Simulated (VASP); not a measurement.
# FePt3 (Pm-3m) in VASP: further runs

One crystal, FePt3, is run at these levels: PBE; tasks: single point.

Everything below comes from runs of VASP 6.6.1. Logs are shortened: lines on timing, memory, paths and dates and some standing lists are left out, and cuts for length are marked.

## Step 1: Starting point

It takes space group Pm-3m (No. 221, cubic). The conventional cell has a = 3.891 Å, b = 3.891 Å, c = 3.891 Å, α = 90.00°, β = 90.00°, γ = 90.00°. Around Fe (site symmetry m-3m) lie 12 Pt at 2.75 Å. Pt (site symmetry 4/mmm) has 4 Fe at 2.75 Å and 8 Pt at 2.75 Å as nearest neighbours.

The cell is a database's computed one.

## Step 2: Single point, PBE, collinear spin, typed start

Input file INCAR:

```
PREC     = Accurate       # precision mode
ENCUT    = 520            # plane-wave cutoff, eV
EDIFF    = 1E-7           # SCF threshold, eV
ISMEAR   = 0              # smearing method
SIGMA    = 0.1            # smearing width, eV
LREAL    = False          # projectors in reciprocal space
LASPH    = True           # aspherical terms in the spheres
NELM     = 150            # most SCF steps
ALGO     = Normal         # electronic algorithm
ISIF     = 2              # what is computed and relaxed
LWAVE    = False          # write WAVECAR
LCHARG   = False          # write CHGCAR
ISPIN    = 2              # spin polarisation
MAGMOM   = 4 1 1 1        # initial moments
LORBIT   = 11             # projections on sites
LMAXMIX  = 4              # l up to which the mixer works
GGA      = PE             # functional
NBANDS   = 31             # bands
```

Input file KPOINTS:

```
Automatic mesh
0
Gamma
  4 4 4
```

Input file POSCAR:

```
FePt3
1.0
    3.8909920000      0.0000000000      0.0000000000
    0.0000000000      3.8909920000      0.0000000000
    0.0000000000      0.0000000000      3.8909920000
Fe Pt
1 3
Direct
    0.0000000000      0.0000000000      0.0000000000
    0.0000000000      0.5000000000      0.5000000000
    0.5000000000      0.5000000000      0.0000000000
    0.5000000000      0.0000000000      0.5000000000
```

Potentials or basis: VASP PAW PBE potentials, release 64 (Fe, Pt).

Run with:

```
$ cat potpaw_PBE.64/Fe/POTCAR potpaw_PBE.64/Pt/POTCAR > POTCAR
$ mpirun -np 1 vasp_std > vasp.out
```

OUTCAR:

```text
PREC = Accurate
   ENCUT = 520
   EDIFF = 1E-7
   ISMEAR = 0
   LREAL = False
   LASPH = True
   NELM = 150
   ISIF = 2
   ISPIN = 2
   LORBIT = 11
   GGA = PE

 ion  position               nearest neighbor table
   1  0.000  0.000  0.000-   2 2.75   3 2.75   4 2.75   2 2.75   4 2.75   2 2.75   3 2.75   2 2.75
                             3 2.75   4 2.75   4 2.75   3 2.75
   2  0.000  0.500  0.500-   1 2.75   3 2.75   4 2.75   1 2.75   3 2.75   1 2.75   4 2.75   1 2.75
                             3 2.75   4 2.75   3 2.75   4 2.75
   3  0.500  0.500  0.000-   1 2.75   2 2.75   4 2.75   2 2.75   4 2.75   1 2.75   4 2.75   4 2.75
                             1 2.75   2 2.75   2 2.75   1 2.75
   4  0.500  0.000  0.500-   1 2.75   2 2.75   3 2.75   1 2.75   3 2.75   2 2.75   3 2.75   3 2.75
                             1 2.75   2 2.75   1 2.75   2 2.75

  LATTYP: Found a simple cubic cell.
 ALAT       =     3.8909920000

  Lattice vectors:

 A1 = (   3.8909920000,   0.0000000000,   0.0000000000)
 A2 = (   0.0000000000,   3.8909920000,   0.0000000000)
 A3 = (   0.0000000000,   0.0000000000,   3.8909920000)

Analysis of symmetry for initial positions (statically):
=====================================================================
 Subroutine PRICEL returns:
 Original cell was already a primitive cell.

 Routine SETGRP: Setting up the symmetry group for a
 simple cubic supercell.

 Subroutine GETGRP returns: Found 48 space group operations
 (whereof 48 operations were pure point group operations)
 out of a pool of 48 trial point group operations.

The static configuration has the point symmetry O_h .

Analysis of symmetry for dynamics (positions and initial velocities):
=====================================================================
 Subroutine PRICEL returns:
 Original cell was already a primitive cell.

 Routine SETGRP: Setting up the symmetry group for a
 simple cubic supercell.

 Subroutine GETGRP returns: Found 48 space group operations
 (whereof 48 operations were pure point group operations)
 out of a pool of 48 trial point group operations.

The dynamic configuration has the point symmetry O_h .

Analysis of structural, dynamic, and magnetic symmetry:
=====================================================================
 Subroutine PRICEL returns:
 Original cell was already a primitive cell.

 Routine SETGRP: Setting up the symmetry group for a
 simple cubic supercell.

 Subroutine GETGRP returns: Found 48 space group operations
 (whereof 48 operations were pure point group operations)
 out of a pool of 48 trial point group operations.

The overall configuration has the point symmetry O_h .

 Subroutine INISYM returns: Found 48 space group operations
 (whereof 48 operations are pure point group operations),
 and found     1 'primitive' translations

----------------------------------------------------------------------------------------

                                     Primitive cell

  volume of cell :      58.9089

  direct lattice vectors                    reciprocal lattice vectors
     3.890992000  0.000000000  0.000000000     0.257003869  0.000000000  0.000000000
     0.000000000  3.890992000  0.000000000     0.000000000  0.257003869  0.000000000
     0.000000000  0.000000000  3.890992000     0.000000000  0.000000000  0.257003869

  length of vectors
     3.890992000  3.890992000  3.890992000     0.257003869  0.257003869  0.257003869

  position of ions in fractional coordinates (direct lattice)
     0.000000000  0.000000000  0.000000000
     0.000000000  0.500000000  0.500000000
     0.500000000  0.500000000  0.000000000
     0.500000000  0.000000000  0.500000000

  ion indices of the primitive-cell ions
   primitive index   ion index
                 1           1
                 2           2
                 3           3
                 4           4

----------------------------------------------------------------------------------------

 KPOINTS: Automatic mesh

Automatic generation of k-mesh.
 Grid dimensions read from file:
 generate k-points for:    4    4    4

 Generating k-lattice:

  Cartesian coordinates                     Fractional coordinates (reciprocal lattice)
     0.064250967  0.000000000  0.000000000     0.250000000  0.000000000  0.000000000
     0.000000000  0.064250967  0.000000000     0.000000000  0.250000000  0.000000000
     0.000000000  0.000000000  0.064250967     0.000000000  0.000000000  0.250000000

  Length of vectors
     0.064250967  0.064250967  0.064250967

  Shift w.r.t. Gamma in fractional coordinates (k-lattice)
     0.000000000  0.000000000  0.000000000

 Subroutine IBZKPT returns following result:
 ===========================================

 Found     10 irreducible k-points:

 Following reciprocal coordinates:
            Coordinates               Weight
  0.000000  0.000000  0.000000      1.000000
  0.250000  0.000000  0.000000      6.000000
  0.500000  0.000000  0.000000      3.000000
  0.250000  0.250000  0.000000     12.000000
  0.500000  0.250000  0.000000     12.000000
  0.500000  0.500000  0.000000      3.000000
  0.250000  0.250000  0.250000      8.000000
  0.500000  0.250000  0.250000     12.000000
  0.500000  0.500000  0.250000      6.000000
  0.500000  0.500000  0.500000      1.000000
   k-points           NKPTS =     10   k-points in BZ     NKDIM =     10   number of bands    NBANDS=     31
   number of dos      NEDOS =    301   number of ions     NIONS =      4
   total plane-waves  NPLWV =  27000
   dimension x,y,z NGX =    30 NGY =   30 NGZ =   30
   dimension x,y,z NGXF=    60 NGYF=   60 NGZF=   60
   ions per type =               1   3
   NGX,Y,Z   is equivalent  to a cutoff of  12.82, 12.82, 12.82 a.u.
   NGXF,Y,Z  is equivalent  to a cutoff of  25.64, 25.64, 25.64 a.u.
 SYSTEM =  unknown system
   PREC   = accura    normal or accurate (medium, high low for compatibility)
   ISTART =      0    job   : 0-new  1-cont  2-samecut
   ICHARG =      2    charge: 1-file 2-atom 10-const
   ISPIN  =      2    spin polarized calculation?
   LNONCOLLINEAR =      F non collinear calculations
   LSORBIT =      F    spin-orbit coupling
   LASPH  =      T    aspherical Exc in radial PAW
   ENCUT  =  520.0 eV  38.22 Ry    6.18 a.u.   7.23  7.23  7.23*2*pi/ulx,y,z
   NELM   =    150;   NELMIN=  2; NELMDL= -5     # of ELM steps
   EDIFF  = 0.1E-06   stopping-criterion for ELM
   LREAL  =      F    real-space projection
   EDIFFG = 0.1E-05   stopping-criterion for IOM
   NSW    =      0    number of steps for IOM
   IBRION =     -1    ionic relax: 0-MD 1-quasi-New 2-CG
   NFREE  =      0    steps in history (QN), initial steepest desc. (CG)
   ISIF   =      2    stress and relaxation
   ISYM   =      2    0-nonsym 1-usesym 2-fastsym
   POTIM  = 0.5000    time-step for ionic-motion
   TEBEG  =    0.0;   TEEND  =   0.0 temperature during run
   PSTRESS=    0.0 pullay stress
   NELECT =      38.0000    total number of electrons
   NUPDOWN=      -1.0000    fix difference up-down
   EMIN   =  10.00;   EMAX   =-10.00  energy-range for DOS
   EFERMI =   0.00;   METHOD = LEGACY
   ISMEAR =     0;   SIGMA  =   0.10  broadening in eV -4-tet -1-fermi 0-gaus
   EFERMI_NEDOS =   21; number of points for ismear=-14 and -15
   IALGO  =     38    algorithm
   IMIX   =      4    mixing-type and parameters
     AMIX     =   0.40;   BMIX     =  1.00
     AMIX_MAG =   1.60;   BMIX_MAG =  1.00
  volume/ion in A,a.u.               =      14.73        99.38
  Fermi-wavevector in a.u.,A,eV,Ry     =   1.414520  2.673055 27.223438  2.000866
  Thomas-Fermi vector in A             =   2.536053
   LORBIT       =     11    0 simple, 1 ext, 2 COOP (PROOUT), +10 PAW based schemes
   GGA     = PE    functional components
   LHFCALC =     F    Hartree Fock is set to
   AEXX    =    0.0000 exact exchange contribution
   IVDW    =     0    specifies the selected vdW correction
   LEPSILON=     F    determine dielectric tensor
   LRPA    =     F    only Hartree local field effects (RPA)
 spin polarized calculation
 Gauss-broadening in eV      SIGMA  =   0.10
  energy-cutoff  :      520.00
  volume of cell :       58.91
 maximum number of plane-waves:      1622
 NGX is ok and might be reduce to    30
   NGX = 15   NGY = 15   NGZ = 15

 number of electron      37.9999994 magnetization       4.4407550

 Free energy of the ion-electron system (eV)
  ---------------------------------------------------
  ext. energy  EPLUGINS =         0.00000000
  ---------------------------------------------------
  free energy    TOTEN  =       -27.40429205 eV

  energy without entropy =      -27.38617174  energy(sigma->0) =      -27.39523190

 E-fermi :   9.8715     XC(G=0): -13.1666

 val. band max:        9.8651262583   @ k =   0.5000   0.5000   0.5000
 cond. band min:       9.8764018953   @ k =   0.5000   0.2500   0.2500
 fundamental gap:      0.0112756370
 Fermi energy:         9.8715494370

 spin component 1

 k-point     1 :       0.0000    0.0000    0.0000
  band No.  band energies     occupation
      1      -0.0424      1.00000
      2       2.7278      1.00000
      3       3.2697      1.00000
      4       3.2697      1.00000
      5       3.5172      1.00000
      6       3.5172      1.00000
[... 329 lines left out ...]
     30      24.9924      0.00000
     31      24.9924      0.00000
 Fermi energy:         9.8715494370

 spin component 2

 k-point     1 :       0.0000    0.0000    0.0000
  band No.  band energies     occupation
      1       0.0772      1.00000
      2       2.9411      1.00000
      3       3.7976      1.00000
      4       3.7976      1.00000
      5       3.9084      1.00000
      6       3.9084      1.00000
[... 329 lines left out ...]
     30      24.9534      0.00000
     31      24.9534      0.00000

------------------------ aborting loop because EDIFF is reached ----------------------------------------

  FORCE on cell =-STRESS in cart. coord.  units (eV):
  Direction    XX          YY          ZZ          XY          YZ          ZX
  --------------------------------------------------------------------------------------
  -------------------------------------------------------------------------------------
  Total        1.0515636      1.0515636      1.0515636      0.0000000      0.0000000     -0.0000000
  in kB       28.5999396     28.5999396     28.5999396      0.0000000      0.0000000     -0.0000000
  external PRESSURE =      28.5999396 kB  Pullay stress =       0.0000000 kB

 VOLUME and BASIS-vectors are now :
 -----------------------------------------------------------------------------
  energy-cutoff  :      520.00
  volume of cell :       58.91
      direct lattice vectors                 reciprocal lattice vectors
     3.890992000  0.000000000  0.000000000     0.257003869  0.000000000  0.000000000
     0.000000000  3.890992000  0.000000000     0.000000000  0.257003869  0.000000000
     0.000000000  0.000000000  3.890992000     0.000000000  0.000000000  0.257003869

 POSITION                                       TOTAL-FORCE (eV/Angst)
 -----------------------------------------------------------------------------------
      0.00000      0.00000      0.00000         0.000000      0.000000      0.000000
      0.00000      1.94550      1.94550         0.000000      0.000000      0.000000
      1.94550      1.94550      0.00000         0.000000      0.000000      0.000000
      1.94550      0.00000      1.94550         0.000000      0.000000      0.000000
 -----------------------------------------------------------------------------------
    total drift:                                0.000000      0.000000     -0.000000

  FREE ENERGIE OF THE ION-ELECTRON SYSTEM (eV)
  ---------------------------------------------------
  free  energy   TOTEN  =       -27.4042920522 eV

  energy  without entropy=      -27.3861717381  energy(sigma->0) =      -27.39523190

 total charge

# of ion       s       p       d       tot
------------------------------------------
    1        0.382   0.424   6.014   6.821
    2        0.675   0.635   8.031   9.340
    3        0.675   0.635   8.031   9.340
    4        0.675   0.635   8.031   9.340
--------------------------------------------------
tot          2.406   2.330  30.106  34.842

 magnetization (x)

# of ion       s       p       d       tot
------------------------------------------
    1        0.014   0.021   3.290   3.325
    2       -0.003  -0.023   0.379   0.353
    3       -0.003  -0.023   0.379   0.353
    4       -0.003  -0.023   0.379   0.353
--------------------------------------------------
tot          0.006  -0.048   4.426   4.384
```

It took 40 s on 1 thread of Intel Xeon Platinum 8488C (Sapphire Rapids), shared host; peak memory 0.19 GiB.

What came out:

- Free energy: -27.4043 eV
- Pressure: 2.9 GPa
- Band gap on the k mesh: none (metal or under the smearing width)
- Net moment: 4.44 μB per cell
- Site moments: Fe +3.33; Pt +0.35 μB
- Valence electrons inside the program's atomic spheres: Fe 6.82; Pt 9.34

Levels at points of the mesh, in eV from the Fermi level:
Spin up:
```
           k point  band 19  band 20  band 21  band 22  band 23  band 24
(0.00, 0.00, 0.00)     0.46     0.46     0.46     1.62     1.62     1.62
(0.50, 0.00, 0.00)    -2.03    -1.17    -0.91     0.46     7.02     7.35
(0.50, 0.50, 0.00)    -1.84    -1.70    -0.16     0.93     1.85     1.85
(0.50, 0.50, 0.50)    -0.71    -0.71    -0.36    -0.01    -0.01    -0.01
```
Spin down:
| k point | band 13 | band 14 | band 15 | band 16 | band 17 | band 18 | band 19 | band 20 |
| --- | --- | --- | --- | --- | --- | --- | --- | --- |
| (0.00, 0.00, 0.00) | 0.24 | 0.76 | 0.76 | 0.76 | 0.96 | 0.96 | 1.13 | 1.13 |
| (0.50, 0.00, 0.00) | -1.94 | -1.94 | -1.80 | -0.64 | -0.34 | -0.34 | 0.12 | 0.53 |
| (0.50, 0.50, 0.00) | -2.42 | -2.42 | -1.75 | -1.57 | -1.43 | -0.09 | -0.09 | 0.09 |
| (0.50, 0.50, 0.50) | -0.58 | -0.58 | -0.58 | -0.34 | 0.28 | 0.28 | 0.28 | 0.80 |

Caveat: the k mesh is coarse (spacing up to 0.40 Å⁻¹), so the values aren't converged. Spin-orbit coupling is left out, which matters for the levels of Pt.

## Step 3: Single point, PBE, collinear spin, typed start

Input file INCAR:

```
SYSTEM = FePt3
PREC = Accurate
ENCUT = 520
EDIFF = 1E-6
ISMEAR = 0
SIGMA = 0.1
LREAL = .False.
LASPH = .True.
NELM = 150
ALGO = Fast
ISIF = 2
LWAVE = .False.
LCHARG = .False.
ISPIN = 2
MAGMOM = 4 1 -1 -1
LORBIT = 11
LMAXMIX = 4
GGA = PE
NBANDS = 31
```

Input file KPOINTS:

```
regular mesh
0
Gamma
  4 4 4
  0 0 0
```

POSCAR is that of step 2.

Potentials or basis: VASP PAW PBE potentials, release 64 (Fe, Pt).

Run with:

```
$ cat potpaw_PBE.64/Fe/POTCAR potpaw_PBE.64/Pt/POTCAR > POTCAR
$ mpirun -np 1 vasp_std > vasp.out
```

Wall time 55 s (1 thread of Intel Xeon Platinum 8488C (Sapphire Rapids), shared host); peak memory 0.2 GiB.

The run converged. Its results:

| Property | Result |
| --- | --- |
| Free energy | -27.4043 eV |
| Pressure | 2.9 GPa |
| Band gap on the k mesh | none (metal or under the smearing width) |
| Net moment | 4.44 μB per cell |
| Site moments | Fe +3.33; Pt +0.35 μB |
| Valence electrons inside the program's atomic spheres | Fe 6.82; Pt 9.34 |

Levels at points of the mesh, in eV from the Fermi level:
Spin up:
| k point | band 19 | band 20 | band 21 | band 22 | band 23 | band 24 |
| --- | --- | --- | --- | --- | --- | --- |
| (0.00, 0.00, 0.00) | 0.46 | 0.46 | 0.46 | 1.62 | 1.62 | 1.62 |
| (0.50, 0.00, 0.00) | -2.03 | -1.17 | -0.91 | 0.46 | 7.02 | 7.35 |
| (0.00, 0.50, 0.00) | -2.03 | -1.17 | -0.91 | 0.46 | 7.02 | 7.35 |
| (0.50, 0.50, 0.00) | -1.84 | -1.70 | -0.16 | 0.93 | 1.85 | 1.85 |
| (0.00, 0.50, 0.50) | -1.84 | -1.70 | -0.16 | 0.93 | 1.85 | 1.85 |
| (0.50, 0.50, 0.50) | -0.71 | -0.71 | -0.36 | -0.01 | -0.01 | -0.01 |
Spin down:
| k point | band 15 | band 16 | band 17 | band 18 | band 19 | band 20 |
| --- | --- | --- | --- | --- | --- | --- |
| (0.00, 0.00, 0.00) | 0.76 | 0.76 | 0.96 | 0.96 | 1.13 | 1.13 |
| (0.50, 0.00, 0.00) | -1.80 | -0.64 | -0.34 | -0.34 | 0.12 | 0.53 |
| (0.00, 0.50, 0.00) | -1.80 | -0.64 | -0.34 | -0.34 | 0.12 | 0.53 |
| (0.50, 0.50, 0.00) | -1.75 | -1.57 | -1.43 | -0.09 | -0.09 | 0.09 |
| (0.00, 0.50, 0.50) | -1.75 | -1.57 | -1.43 | -0.09 | -0.09 | 0.09 |
| (0.50, 0.50, 0.50) | -0.58 | -0.34 | 0.28 | 0.28 | 0.28 | 0.80 |

Caveat: the k mesh is coarse (spacing up to 0.40 Å⁻¹), so the values aren't converged.
